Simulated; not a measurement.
# Sb (P2_1/m): further runs, part 3 of 3

## Step 4: Elastic constants, PBEsol

input.yaml reads:

```yaml
crystal:
  lattice:
    - [3.122402, 0.0, 0.0]
    - [0.0, 4.347518, 0.0]
    - [-0.038915, 0.0, 4.405852]
  atoms:
    - { symbol: Sb, position: [0.011389, 0.25, 0.241166] }
    - { symbol: Sb, position: [0.988611, 0.75, 0.758834] }
hamiltonian:
  xc: pbesol
  pseudopotentials: { kind: paw }
kpoints:
  mp_grid: { grid: [8, 6, 6] }
scf:
  occupations: { method: fermi_dirac, width: 0.05 }
output:
  forces: true
  stress: true
elastic:
  mode: relaxed_ion
  stencil: two_point
```

Potentials or basis: built-in PAW.

Run with:

```bash
$ dft run input.yaml --threads 2 --pin off --max-ram 5632MiB --backend cpu --events-out ev --progress --plain --runs-dir out
```

The log of the run:

```text
Warning: RAYON_NUM_THREADS=2 ignored (pool sized by the plan → 2); use --threads N
Engine: dft, aarch64-unknown-linux-gnu
Pseudopotentials: kind: paw
Pseudopotential: Sb, paw, valence charge 15, recommended cutoff 420 eV (normal), Sb.paw
Functional definition: PBEsol
  exchange = pbesol_x
  correlation = pbesol_c
Crystal: 2 atoms, lattice volume = 59.808 Å³
Basis set: ecut = 420 eV, 1169 PW (Γ), exchange–correlation on 48×60×60 points (8 copies of the dense FFT grid, shifted against one another)
Bands: 19, of which v1, the nominal top of the filled ones, is band 15 counted from 1 (14 counted from 0)
Symmetry: 4 space group operations
Space group: P21/m (ITA 11), of the structure as read, at distance tolerance 3.9e-5 Å
k-points: 104 of 288
Non-local potential: Sb, projectors of the file, l = 0: 2, l = 1: 2, l = 2: 2, l = 3: 2
PAW form: soft (Blöchl's): semilocal exchange-correlation on the pseudo side does not see the compensation charge
PAW frozen core: Sb, regenerated for the run's functional, and the local potential with it (the file was generated under x = pbe(κ = 0.804, μ = 0.2195149727645171), c = pbe(β = 0.06672455060314922))
PAW one-centre angular grid: Sb, 590 points (default); XC on 64 Gauss nodes
Initial density: superposition of atomic densities (neutral atoms: chi_scale 0, normalization atom), corrected by the library's trained network
Initial wavefunctions: pseudopotential atomic-orbital guess
Functional: x = pbesol(κ = 0.804, μ = 0.12345679012345678), c = pbesol(β = 0.046)
SCF iter   1: F=—  HF=-12816.080410 eV  |F-HF|=—  |Δ(HF+E_count)|=         —  Δρ=2.28e-3  dr2=2.50e-3  ethr=1.77e-3  ⟨swp⟩=6.5  Hψ=10399  notcnv=0
preconditioner: auto → Kerker (q_TF=auto, 2.432 Å⁻¹)  [metal: Δε(μ)=0.047 eV  Ē_g=8.670 eV  σ=0.050 eV  W_gap=0.23  n_scr=10 (ndim 8)  ℏωp=15.2 eV  f_vac=0.002  D(μ)=1.23/eV (n_scr^D=4)]
SCF iter   2: F=—  HF=-12816.077921 eV  |F-HF|=—  |Δ(HF+E_count)|=   2.49e-3  Δρ=1.63e-3  dr2=1.32e-3  ethr=8.32e-6  ⟨swp⟩=2.7  Hψ=4429  notcnv=0  defer=1
SCF iter   3: F=—  HF=-12816.077705 eV  |F-HF|=—  |Δ(HF+E_count)|=   2.16e-4  Δρ=1.12e-3  dr2=3.63e-4  ethr=4.40e-6  ⟨swp⟩=2.0  Hψ=3527  notcnv=0  defer=1
SCF iter   4: F=—  HF=-12816.077443 eV  |F-HF|=—  |Δ(HF+E_count)|=   2.62e-4  Δρ=4.04e-4  dr2=5.29e-5  ethr=1.21e-6  ⟨swp⟩=2.0  Hψ=3406  notcnv=0  defer=1
SCF iter   5: F=—  HF=-12816.077422 eV  |F-HF|=—  |Δ(HF+E_count)|=   2.07e-5  Δρ=1.43e-4  dr2=6.94e-6  ethr=1.76e-7  ⟨swp⟩=2.4  Hψ=3235  notcnv=0  defer=1
SCF iter   6: F=—  HF=-12816.077419 eV  |F-HF|=—  |Δ(HF+E_count)|=   3.09e-6  Δρ=1.18e-5  dr2=9.06e-8  ethr=2.31e-8  ⟨swp⟩=2.0  Hψ=3479  notcnv=0  defer=1
SCF iter   7: F=—  HF=-12816.077420 eV  |F-HF|=—  |Δ(HF+E_count)|=   2.56e-7  Δρ=1.20e-5  dr2=5.00e-8  ethr=3.02e-10  ⟨swp⟩=2.1  Hψ=2280  notcnv=0  defer=1
SCF iter   8: F=—  HF=-12816.077420 eV  |F-HF|=—  |Δ(HF+E_count)|=   2.50e-8  Δρ=3.98e-6  dr2=5.65e-9  ethr=1.67e-10  ⟨swp⟩=2.2  Hψ=3268  notcnv=0  defer=1
SCF iter   9: F=—  HF=-12816.077420 eV  |F-HF|=—  |Δ(HF+E_count)|=   3.02e-9  Δρ=1.62e-6  dr2=9.12e-10  ethr=1.88e-11  ⟨swp⟩=2.0  Hψ=3284  notcnv=0  defer=1
SCF iter  10: F=—  HF=-12816.077420 eV  |F-HF|=—  |Δ(HF+E_count)|=  5.86e-10  Δρ=3.93e-8  dr2=9.62e-13  ethr=3.04e-12  ⟨swp⟩=2.0  Hψ=3524  notcnv=0  defer=1
SCF iter  11: F=—  HF=-12816.077420 eV  |F-HF|=—  |Δ(HF+E_count)|=  1.09e-11  Δρ=1.24e-8  dr2=1.35e-13  ethr=1.00e-12  ⟨swp⟩=5.8  Hψ=7843  notcnv=0
SCF iter  12: F=-12816.077420 eV  HF=-12816.077420 eV  |F-HF|=7.28e-12  |Δ(HF+E_count)|=  1.09e-11  Δρ=2.18e-9  dr2=3.47e-15  ethr=1.00e-12  ⟨swp⟩=4.1  Hψ=6060  notcnv=0
SCF 1 converged in 12 iterations: F = -12816.077420 eV  dr2 = 3.47e-15
relax step   1: F+E_penalty+E_count = -12816.07741954 eV  Δ(F+E_penalty+E_count) = +0.000e0 eV  max|allowed force component| = 2.731e-2 eV/Å  Δτ_max = 0.0000 Å  (12 SCF iters, accepted)
Initial density: handed on by an earlier stage of this run
Initial wavefunctions: pseudopotential atomic-orbital guess (no wavefunctions were taken with the density)
SCF iter   1: F=—  HF=-12820.290655 eV  |F-HF|=—  |Δ(HF+E_count)|=         —  Δρ=1.55e-1  dr2=9.61e0  ethr=3.10e-3  ⟨swp⟩=6.6  Hψ=10462  notcnv=0
[... 382 lines left out ...]
  k-point 1: bands = ["-19.3253", "-19.3092", "-19.2550", "-19.2340", "-19.1877", "-19.1856", "-19.1657", "-19.1512", "-19.1501", "-19.1055", "-2.4028", "1.7465", "6.5974", "6.7233", "11.9127", "12.1207", "12.7325", "13.0726", "16.5548"]
  k-point 2: bands = ["-19.2928", "-19.2801", "-19.2494", "-19.2348", "-19.1833", "-19.1803", "-19.1781", "-19.1592", "-19.1576", "-19.1533", "-1.8070", "0.4147", "7.3313", "7.7358", "10.1002", "10.4582", "13.6481", "14.8929", "15.6036"]
  k-point 103: bands = ["-19.2534", "-19.2534", "-19.2462", "-19.2462", "-19.2010", "-19.2010", "-19.1848", "-19.1848", "-19.0784", "-19.0784", "2.3251", "2.3251", "6.1744", "6.1744", "6.3397", "6.3397", "11.9220", "11.9220", "17.0973"]
--- Elastic constants: 6 strain directions × 2 members + reference (group order 4) ---
  dense FFT box of the reference and of every strained cell: 24×30×30
  strains applied: 11, 22, 33, 23, 13, 12; error gains: componentwise 1.00 (the most a stress slope's error grows in a printed constant), spectral 1.00 (1 for all six strains in a standard setting)
  reference relaxed by the batch: 7 steps; max|allowed force component| 2.73e-2 eV/Å at the deck's positions, 2.06e-5 at the last accepted step, 2.06e-5 by the solve of record
  largest displacement 5.3e-2 Å; the constants are those of the deck's cell at these positions:
  atoms:
    - { symbol: Sb, position: [5.8192338094698384e-6, 0.25, 0.24999537927213172] }
    - { symbol: Sb, position: [0.9999941807661904, 0.75, 0.7500046207278682] }
  C = ∂σ_k/∂η_j (tension-positive GPa; Voigt order 11 22 33 23 13 12):
       104.062     26.607     26.302      0.000     -3.366      0.000
        25.286     77.526     54.915      0.000      1.864      0.000
        24.650     54.583     78.416      0.000      1.396      0.000
         0.000      0.000      0.000     34.085      0.000     -1.724
        -3.193      2.003      1.536      0.000     15.971      0.000
         0.000      0.000      0.000     -1.723      0.000     11.739
  reference stress σ⁰ (GPa):      1.258      2.560      2.882     -0.000     -0.147     -0.000
  C* (energy form; C + prestress term) asymmetry max|C*_kj − C*_jk| = 2.728e-2 GPa — a small one proves nothing (zero by symmetry where the batch's group is 432, −43m or m−3m); a large one is finite-difference/SCF noise where every solve meets its electron count
  moduli (Voigt/Reuss/Hill, GPa): K = 52.48/52.47/52.48   G = 22.61/17.21/19.91   E = 53.03   ν = 0.332
  mechanically stable: yes (min eigenvalue of sym C = 11.61 GPa)
  strain η (Voigt 11):  stress-route row diagonal C_11 = 104.06 GPa, energy-path curvature d²(F+E_count+ΔE)/dδ²/Ω₀ = 104.02 GPa
         δ    σ_11 (GPa)             F (eV)   n_scf  n_hpsi   n_pw
    -2.000e-3       1.0504      -12816.0800113       4   27133   1186   relax 1 steps, max|allowed force component| 2.15e-5 eV/Å
     2.000e-3       1.4666      -12816.0781335       4   27591   1194   relax 1 steps, max|allowed force component| 1.98e-5 eV/Å
  strain η (Voigt 22):  stress-route row diagonal C_22 = 77.53 GPa, energy-path curvature d²(F+E_count+ΔE)/dδ²/Ω₀ = 77.52 GPa
         δ    σ_22 (GPa)             F (eV)   n_scf  n_hpsi   n_pw
    -2.000e-3       2.4036      -12816.0810040       4   27151   1186   relax 1 steps, max|allowed force component| 2.28e-5 eV/Å
     2.000e-3       2.7137      -12816.0771850       5   28135   1194   relax 1 steps, max|allowed force component| 1.83e-5 eV/Å
  strain η (Voigt 33):  stress-route row diagonal C_33 = 78.42 GPa, energy-path curvature d²(F+E_count+ΔE)/dδ²/Ω₀ = 78.41 GPa
         δ    σ_33 (GPa)             F (eV)   n_scf  n_hpsi   n_pw
    -2.000e-3       2.7234      -12816.0812427       4   27235   1186   relax 1 steps, max|allowed force component| 2.15e-5 eV/Å
     2.000e-3       3.0371      -12816.0769435       5   28198   1194   relax 1 steps, max|allowed force component| 1.94e-5 eV/Å
  strain η (Voigt 23):  stress-route row diagonal C_44 = 34.09 GPa, energy-path curvature d²(F+E_count+ΔE)/dδ²/Ω₀ = 32.64 GPa
         δ    σ_23 (GPa)             F (eV)   n_scf  n_hpsi   n_pw
    -2.000e-3      -0.0682      -12816.0791274       5   40125   1190   relax 1 steps, max|allowed force component| 2.06e-5 eV/Å
     2.000e-3       0.0682      -12816.0791274       5   40123   1190   relax 1 steps, max|allowed force component| 2.06e-5 eV/Å
  strain η (Voigt 13):  stress-route row diagonal C_55 = 15.97 GPa, energy-path curvature d²(F+E_count+ΔE)/dδ²/Ω₀ = 14.94 GPa
         δ    σ_13 (GPa)             F (eV)   n_scf  n_hpsi   n_pw
    -2.000e-3      -0.1791      -12816.0790306       4   27424   1190   relax 1 steps, max|allowed force component| 2.05e-5 eV/Å
     2.000e-3      -0.1153      -12816.0792490       5   28209   1194   relax 1 steps, max|allowed force component| 2.06e-5 eV/Å
  strain η (Voigt 12):  stress-route row diagonal C_66 = 11.74 GPa, energy-path curvature d²(F+E_count+ΔE)/dδ²/Ω₀ = 10.77 GPa
         δ    σ_12 (GPa)             F (eV)   n_scf  n_hpsi   n_pw
    -2.000e-3      -0.0235      -12816.0791427       5   41284   1190   relax 1 steps, max|allowed force component| 2.06e-5 eV/Å
     2.000e-3       0.0235      -12816.0791427       5   41258   1190   relax 1 steps, max|allowed force component| 2.06e-5 eV/Å
```

elastic.tsv:

```text
[... 17 lines left out ...]
6	0.0000000000e0	0.0000000000e0	0.0000000000e0	-1.7226479681e0	0.0000000000e0	1.1739247944e1	0.0000000000e0	0.0000000000e0	0.0000000000e0	-1.7226479681e0	0.0000000000e0	1.1739247944e1	0.0000000000e0	0.0000000000e0	0.0000000000e0	-3.6962523735e-3	0.0000000000e0	1.3975583333e-2
```

Wall time 1.9 min (2 threads of Arm Neoverse V1, shared host); peak memory 0.46 GiB.

What came out:

```yaml
Free_energy: -12816.0792 eV
Pressure: -2.2 GPa
Band_gap_on_the_k_mesh: none (metal or under the smearing width)
Voigt_bulk_modulus: 52 GPa
```

Levels at points of the mesh, in eV from the Fermi level:
```csv
k point,band 12,band 13,band 14,band 15,band 16,band 17,band 18,band 19
"(0.00, 0.00, 0.00)",-7.39,-3.65,-3.50,2.08,3.02,3.24,3.30,6.99
"(0.00, 0.00, -0.50)",-10.69,-1.33,-1.33,-0.88,-0.88,4.69,4.69,7.92
"(0.00, -0.50, 0.00)",-10.66,-1.43,-1.43,-1.02,-1.02,4.72,4.72,8.21
"(0.00, -0.50, -0.50)",-9.99,-5.65,-5.65,5.05,5.05,5.29,5.29,9.43
"(-0.50, 0.00, 0.00)",-5.61,-4.66,-1.81,-1.65,-1.55,4.69,4.80,4.93
"(-0.50, 0.00, -0.50)",-8.32,-3.97,-3.97,0.59,0.59,1.49,1.49,5.61
"(-0.50, -0.50, 0.00)",-8.28,-3.94,-3.94,0.49,0.49,1.35,1.35,5.50
"(-0.50, -0.50, -0.50)",-7.52,-3.67,-3.67,-3.51,-3.51,2.07,2.07,7.25
```

Elastic tensor in Voigt notation (GPa, in the Cartesian axes of the cell as first typed):
```
104  27  26   0  -3   0
 25  78  55   0   2   0
 25  55  78   0   1   0
  0   0   0  34   0  -2
 -3   2   2   0  16   0
  0   0   0  -2   0  12
```

Caveat: elastic constants of metals need much finer meshes, so these are rough; the PAW data sets come from PBE, with cores solved anew for the run's functional, which leaves a small shift of forces and pressure.

## Step 5: Density of states, PBEsol

Changes to input.yaml since step 4:

```diff
@@ -15,2 +15,3 @@
   occupations: { method: fermi_dirac, width: 0.05 }
+  n_extra_bands: 6
 output:
@@ -18,4 +19,3 @@
   stress: true
-elastic:
-  mode: relaxed_ion
-  stencil: two_point
+  eigenvalues: true
+  dos: { projected: false, de: 0.05, nscf_kmesh: { grid: [12, 9, 9] } }
```

Potentials or basis: built-in PAW.

Run with:

```bash
$ dft run input.yaml --threads 2 --pin off --max-ram 5632MiB --backend cpu --events-out ev --progress --plain --runs-dir out
```

The log of the run:

```text
Warning: RAYON_NUM_THREADS=2 ignored (pool sized by the plan → 2); use --threads N
scf.n_extra_bands = 6 over 15 filled bands (N_el = 30.0): the run solves 21 bands
[... 6 set-up lines as earlier in the session ...]
Crystal: 2 atoms, lattice volume = 59.808 Å³
Basis set: ecut = 420 eV, 1169 PW (Γ), exchange–correlation on 48×60×60 points (8 copies of the dense FFT grid, shifted against one another)
Bands: 21, of which v1, the nominal top of the filled ones, is band 15 counted from 1 (14 counted from 0)
[... 2 set-up lines as earlier in the session ...]
k-points: 104 of 288
[... 7 set-up lines as earlier in the session ...]
[... 14 lines left out ...]
Internal energy: -12816.066871 eV  (E = F + TS)
E sigma→0 (E₀):  -12816.072145 eV
Entropy (-TS):   -0.010548 eV (-5.274 meV/atom)
Fermi energy:    9.846752 eV
--- Per-component energies (eV) ---
  E_band       = -337.933106
  E_kinetic    = 413.916094
  E_local      = -3149.133101  (includes V_loc(G=0)·N_el)
  E_nonlocal   = 727.802628
  E_hartree    = 1424.849623
  E_xc         = -274.724414
  E_vxc        = -192.907082  (∫ρ·V_xc dr)
  E_paw        = -8998.856259  (= ΣΔE_a)
  E_vpaw       = -987.332639  (= ΣTr[D̂ρ^β])
  E_aug_tail   = -0.000004  (compensation charges beyond the density's cutoff)
  E_ewald      = -2960.585153
  E_core_change = 0.663714  (= ΣΔE_core)
  E_smearing   = -0.010548  (= −TS)
  E_closure    = 0.000000  (closes the sum)
  Σ components = -12816.077419   (vs F -12816.077419, Δ=0.00e0)
--- Forces (eV/Å), atoms counted from 1 ---
  atom   1  Sb    -0.02730408     0.00000000     0.01167758
  atom   2  Sb     0.02730408     0.00000000    -0.01167758
  max |Σ_I F_I| component: 3.47e-18 eV/Å
--- Stress (GPa, compression-positive) ---
       -1.110254       0.000000       0.131235
        0.000000      -2.375299       0.000000
        0.131235       0.000000      -2.848474
  P = ⅓ Tr σ = -2.1113 GPa (-21.113 kbar)
--- Band table (eV; the first three rows and the last of 104) ---
  k-point 0: bands = ["-19.3381", "-19.3142", "-19.2581", "-19.2267", "-19.1883", "-19.1860", "-19.1539", "-19.1461", "-19.1444", "-19.0818", "-2.6107", "2.4622", "6.2088", "6.3422", "11.8618", "12.8757", "13.0938", "13.2207", "16.5981", "16.9805", "17.1735"]
  k-point 1: bands = ["-19.3222", "-19.3083", "-19.2508", "-19.2322", "-19.1857", "-19.1833", "-19.1600", "-19.1489", "-19.1471", "-19.0989", "-2.4115", "1.7558", "6.5881", "6.7327", "11.9267", "12.0239", "12.8338", "13.0725", "16.4481", "17.2827", "18.4902"]
  k-point 2: bands = ["-19.2928", "-19.2790", "-19.2469", "-19.2316", "-19.1787", "-19.1765", "-19.1764", "-19.1565", "-19.1551", "-19.1435", "-1.8242", "0.4352", "7.3109", "7.7377", "10.1267", "10.4504", "13.6368", "14.9079", "15.5998", "17.7436", "19.9476"]
  k-point 103: bands = ["-19.2497", "-19.2497", "-19.2441", "-19.2441", "-19.1962", "-19.1962", "-19.1822", "-19.1822", "-19.0756", "-19.0756", "2.3162", "2.3162", "6.1950", "6.1950", "6.3300", "6.3300", "11.9114", "11.9114", "17.1282", "17.1282", "22.8244"]
```

dos.tsv:

```text
# E-E_F[eV]	g_bin_mean(E)[states/eV]	N(E)
# format = dft-dos/2
# fermi_ev = 9.833321
# fermi_mp_grid = 12 9 9
# fermi_mp_shift = 0 0 0
# nscf_kmesh_grid = 12 9 9
# nscf_kmesh_shift = 0 0 0
# tetrahedron_fermi_ev = 9.826750
# g_bin_mean(E): the states in a bin one row spacing wide, centred on E, divided by that spacing. States that the method places at a single energy (under output.dos.method: tetrahedron, those of a tetrahedron whose four corners have one energy) are counted whole in the row whose bin holds that energy (on the edge of two bins, in the lower row). The sum of g_bin_mean over a run of rows, times the row spacing, is the number of states from half a spacing under the first of them to half a spacing over the last (a plain sum, not the trapezoid rule).
-29.671435	0.000000e0	0.000000e0
-29.621435	0.000000e0	0.000000e0
-29.571435	0.000000e0	0.000000e0
-29.521435	0.000000e0	0.000000e0
-29.471435	0.000000e0	0.000000e0
-29.421435	0.000000e0	0.000000e0
[... 838 lines left out ...]
12.528565	0.000000e0	4.200000e1
12.578565	0.000000e0	4.200000e1
```

It took 7.5 s on 2 threads of Arm Neoverse V1, shared host; peak memory 0.41 GiB.

What came out:

| Property | Result |
| --- | --- |
| Free energy | -12816.0774 eV |
| Pressure | -2.1 GPa |
| Largest force | 0.030 eV/Å |
| Band gap on the k mesh | none (metal or under the smearing width) |
| Density of states at the Fermi level | 1.33 states/eV per cell |

Forces in eV/Å, atoms in the order of the input:
```
Sb  -0.027  0.000  0.012
Sb   0.027  0.000 -0.012
```

Stress tensor (GPa, compression positive):
```
-1.11  0.00  0.13
 0.00 -2.38  0.00
 0.13  0.00 -2.85
```

States per cell in windows of 0.5 eV (zero at the Fermi level; states under -8 eV left out):
```tsv
from (eV)	total
-8.0	0.34
-7.5	0.19
-7.0	0.11
-6.5	0.07
-6.0	0.06
-5.5	0.17
-5.0	0.32
-4.5	0.45
-4.0	0.66
-3.5	0.73
-3.0	0.71
-2.5	0.72
-2.0	0.76
-1.5	0.55
-1.0	0.43
-0.5	0.55
0.0	0.57
0.5	0.43
1.0	0.48
1.5	0.55
2.0	0.60
2.5	0.70
3.0	0.82
3.5	0.80
4.0	0.75
4.5	0.78
5.0	0.65
5.5	0.66
6.0	0.58
6.5	0.46
7.0	0.46
7.5	0.47
```

Caveat: the PAW data sets come from PBE, with cores solved anew for the run's functional, which leaves a small shift of forces and pressure.

## Step 6: Summary

| task | spin | k mesh | points for each segment of the path | q mesh | atoms under strain | gap on the mesh (eV) | pressure (GPa) | largest force (eV/Å) |
| --- | --- | --- | --- | --- | --- | --- | --- | --- |
| band structure | SOC, no magnetisation | 9 × 6 × 6 | 14 | - | - | none | -2.2 | 0.06 |
| phonons | off | 8 × 6 × 6 | 8 | 2 × 2 × 2 | - | none | - | - |
| elastic constants | off | 8 × 6 × 6 | - | - | relaxed | none | -2.2 | - |
| density of states | off | 8 × 6 × 6 | - | - | - | none | -2.1 | 0.03 |

Alike in all rows: level PBEsol; potentials or basis built-in PAW; cell as given; cutoff (eV) 420; smearing fermi-dirac 0.05 eV.

Every run on the cell as given and a fine mesh finds a metal.

Caveats: the PAW data sets come from PBE, with cores solved anew for the run's functional, which leaves a small shift of forces and pressure; some modes are imaginary (some runs); some levels weren't fully converged (some runs); elastic constants of metals need much finer meshes, so these are rough (some runs).

Total energies depend on the potentials used, so only differences within one code and one set of settings carry meaning.
